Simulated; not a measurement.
# Calculated with an electronic-structure code: YB₆, settings compared

Launch command:

```bash
dft run input.yaml --threads 1 --pin off --max-ram 2560MiB --backend cpu --events-out ev --progress --plain --runs-dir out
```

The input file (plane waves):

```yaml
crystal:
  lattice:
    - [4.172326, 0.0, 0.0]
    - [0.0, 4.172326, 0.0]
    - [0.0, 0.0, 4.172326]
  atoms:
    - { symbol: "Y", position: [0.0, 0.0, 0.0] }
    - { symbol: B, position: [0.207, 0.5, 0.5] }
    - { symbol: B, position: [0.5, 0.207, 0.5] }
    - { symbol: B, position: [0.793, 0.5, 0.5] }
    - { symbol: B, position: [0.5, 0.793, 0.5] }
    - { symbol: B, position: [0.5, 0.5, 0.207] }
    - { symbol: B, position: [0.5, 0.5, 0.793] }
  symmetry: { tolerance: 0.0003 }
kpoints:
  mp_grid: { grid: [4, 4, 4], shift: [0, 0, 0] }
magnetization:
  spin_polarized: false
scf:
  occupations: { method: methfessel_paxton, width: 0.1346 }
hamiltonian:
  pseudopotentials: { kind: paw }
  xc: r2scan
basis:
  ecutwfc: 500
output:
  forces: true
  stress: true
  eigenvalues: true
```

Origin of the cell: a database entry, scaled a little.

Output of this run (shortened):

```
SCF iter   1: F=—  HF=-4801.882185 eV  Δρ=5.46e-3  dr2=1.05e-2  dr2_τ=9.12e-1
SCF iter   2: F=—  HF=-4801.990125 eV  S|Δr|=    0.00e0  Δρ=3.94e-3  dr2=5.16e-3  dr2_τ=8.13e-5  defer=12
SCF iter   3: F=—  HF=-4801.991984 eV  S|Δr|=    0.00e0  Δρ=8.52e-4  dr2=2.73e-4  dr2_τ=1.03e-4  defer=6
SCF iter   4: F=—  HF=-4801.992040 eV  S|Δr|=    0.00e0  Δρ=2.44e-4  dr2=2.30e-5  dr2_τ=1.64e-6  defer=6
SCF iter   5: F=—  HF=-4801.992047 eV  S|Δr|=    0.00e0  Δρ=3.87e-5  dr2=8.43e-7  dr2_τ=6.79e-8  defer=6
SCF iter   6: F=-4801.992048 eV  HF=-4801.992048 eV  S|Δr|=    0.00e0  Δρ=6.49e-6  dr2=3.24e-8  dr2_τ=2.42e-9
SCF 1 converged in 6 iterations: F = -4801.992048 eV  dr2 = 3.24e-8
SCF converged after 6 iterations
Stability not checked: this state was not tested for a lower state beside it, because cold or Methfessel-Paxton smearing, or corrected tetrahedra, fill the levels in a way that the test cannot read (fill_not_monotonic; […]
Free energy (F): -4801.992048 eV
Harris-Foulkes:  -4801.992048 eV  (|F-HF|=3.26e-8)
Internal energy: -4801.993553 eV  (E = F + TS)
E sigma→0 (E₀):  -4801.992424 eV
Entropy (-TS):   0.001505 eV (0.215 meV/atom)
Fermi energy:    11.084778 eV
--- Per-component energies (eV) ---
  E_band       = -77.117783
  E_kinetic    = 600.769779
  E_local      = -713.775074  (includes V_loc(G=0)·N_el)
  E_nonlocal   = 115.482925
  E_hartree    = 217.043881
  E_xc         = -358.006809
  E_vxc        = -471.775501  (∫ρ·V_xc dr)
  E_paw        = -3321.741318  (= ΣΔE_a)
  E_vpaw       = -65.946699  (= ΣTr[D̂ρ^β])
  E_aug_tail   = -0.000007  (compensation charges beyond the density's cutoff)
  E_vtau       = 24.037337  (kinetic-family band-sum trace: ∫τ·v_τ [+ j·A + Jᵃ·Aᵃ] dr)
  E_ewald      = -1341.502323
  E_core_change = -0.264606  (= ΣΔE_core)
  E_smearing   = 0.001505  (= −TS)
  Σ components = -4801.992048   (vs F -4801.992048, Δ=0.00e0)
--- Forces (eV/Å), atoms counted from 1 ---
[… 2 lines left out …]
  atom   3  B     -0.000000    -1.706821    -0.000000
  atom   4  B      1.706821    -0.000000     0.000000
  atom   5  B      0.000000     1.706821    -0.000000
  atom   6  B     -0.000000     0.000000    -1.706821
  atom   7  B     -0.000000     0.000000     1.706821
  max |Σ_I F_I| component: 1.11e-15 eV/Å
--- Stress (GPa, compression-positive) ---
       -7.199884       0.000000       0.000000
       -0.000000      -7.199884      -0.000000
        0.000000       0.000000      -7.199884
  P = ⅓ Tr σ = -7.1999 GPa (-71.999 kbar)
```

The same input was run again with these changes:

1. `kpoints.mp_grid.grid` [4, 4, 4] → [1, 1, 1]; `hamiltonian.xc` r2scan → pbe; `basis.ecutrho_ratio` default → 8
2. `magnetization` { spin_polarized: false } → { spin_polarized: true } (starts: flip); typed moments: none
3. `hamiltonian.hubbard` default → { sites: [{ species: "Y", l: d, u_eff: 4.0 }], double_counting: fll }; `scf.n_extra_bands` default → 16
4. `basis.ecutwfc` 500 → "500 eV"

```
 run        end  SCF iterations  P (GPa)  max force component (eV/Å)  moment (μB)  ΔE(σ→0) (meV/atom)
base  converged               6    -7.20                       1.707            –                   0
   1  converged              10     6.52                       4.604            –                   –
   2  converged              10    -7.20                       1.707         0.00                0.00
   3  converged               8    -5.12                       1.730            –                   –
   4  converged               6    -7.20                       1.707            –                0.00
```

Energies are compared only where functional, datasets, charge and starting cell are the same.

Not properties of the system: run 1 (too coarse or loose: `kpoints.mp_grid.grid` = [1, 1, 1]).

Caveats of the base run: no moments, though an odd count or open d shells may carry them; the k mesh is coarse if the cell is a metal.

Run 2: spin is on but no moment was typed.

The base run ran for 2.6 s of wall time on 1 CPU thread(s) of a shared host, from the program's own first density.
